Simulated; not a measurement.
Co2Ge as a strained film

Level of theory: DFT PBE, scalar-relativistic, plane waves, PAW. (420 eV cutoff, 12×12×8 k-mesh, Gaussian smearing of 0.10 eV, no spin polarisation)

The relaxed crystal:

```xyz
6
Lattice="3.9993 0.0000 0.0000 -1.9996 3.4635 0.0000 0.0000 0.0000 5.0080" Properties=species:S:1:pos:R:3 pbc="T T T"
Co    1.9996    1.1545    1.2520
Co    0.0000    0.0000    2.5040
Co    0.0000    0.0000    0.0000
Co    0.0000    2.3090    3.7560
Ge    0.0000    2.3090    1.2520
Ge    1.9996    1.1545    3.7560
```

The a-b plane is strained alike in both directions, as on a substrate, while c and the atoms relax within the symmetry that the strain leaves. Stress is positive in compression; energies are free energies at the smearing used, per atom. In a metal the modulus and the response of c depend on the k mesh and the smearing, and in simple metals such as Al they can be off by tens of per cent.

| strain (%) | c (Å) | σ in plane (GPa) | ΔE (meV/atom) |
| --- | --- | --- | --- |
| -3.0 | 5.0991 | 17.40 | 35.57 |
| -2.0 | 5.0660 | 11.05 | 15.33 |
| -1.0 | 5.0358 | 5.25 | 3.71 |
| +0.0 | 5.0080 | 0.00 | 0.00 |
| +1.0 | 4.9821 | -4.73 | 3.50 |
| +2.0 | 4.9577 | -8.96 | 13.51 |
| +3.0 | 4.9342 | -12.70 | 29.40 |

Question: Get the biaxial modulus twice, from the stresses and from the energies of the innermost pair.

Answer: From stress: M = −Δσ/Δε = (5.25 − (-4.73)) / 0.020 = 499 GPa. Two in-plane directions each store σε/2, so the energy density is Mε²: M = (mean ΔE)/(V ε²) = 3.60 meV / (11.561 Å³ × 0.010²) × 0.16022 GPa Å³/meV = 499 GPa. The two agree.

Question: How well does Mε², with M from the stresses, predict the outermost points?

Answer: 32.4 meV predicted against 35.6 computed at -3.0 %; 32.4 meV predicted against 29.4 computed at +3.0 %. Compression costs more than stretching, the usual sign of bonds that stiffen as they shorten.

Question: How does c respond, and up to what thickness can a film with 1 % or 2 % misfit stay coherent on a thick substrate?

Answer: c answers with ε_c = −0.54 ε. In an isotropic solid that ratio is 2ν/(1 − ν), so ν = r/(2 + r) = 0.21. A film of thickness h stores Mε²h per area, 49.9 mJ/m² per nm at 1 %. The Matthews–Blakeslee balance for pure edge misfit dislocations, h = b/(8πf(1 + ν)) × (ln(h/b) + 1), with b taken as the in-plane vector a = 4.00 Å, solved by iteration, gives 4.5 nm at f = 1 % and 1.5 nm at 2 %. This is an isotropic estimate in which the moduli cancel; the real Burgers vector, glide system, anisotropy and slow kinetics can shift it by a factor of a few, mostly upward.

Wall time of the runs with 6 atoms in the input, where recorded: PBE single point, 15 s; PBE cell relaxation (6 runs), 68 s to 1.8 min each. They ran on one thread of AMD EPYC 7R43 (Zen 3). Launch command: `dft run input.yaml --threads 1 --pin off --max-ram 2560MiB --backend cpu --events-out ev --progress --plain --runs-dir out`. This isn't a like-for-like benchmark. The hosts were shared, so the times are rough. The program was a development build.
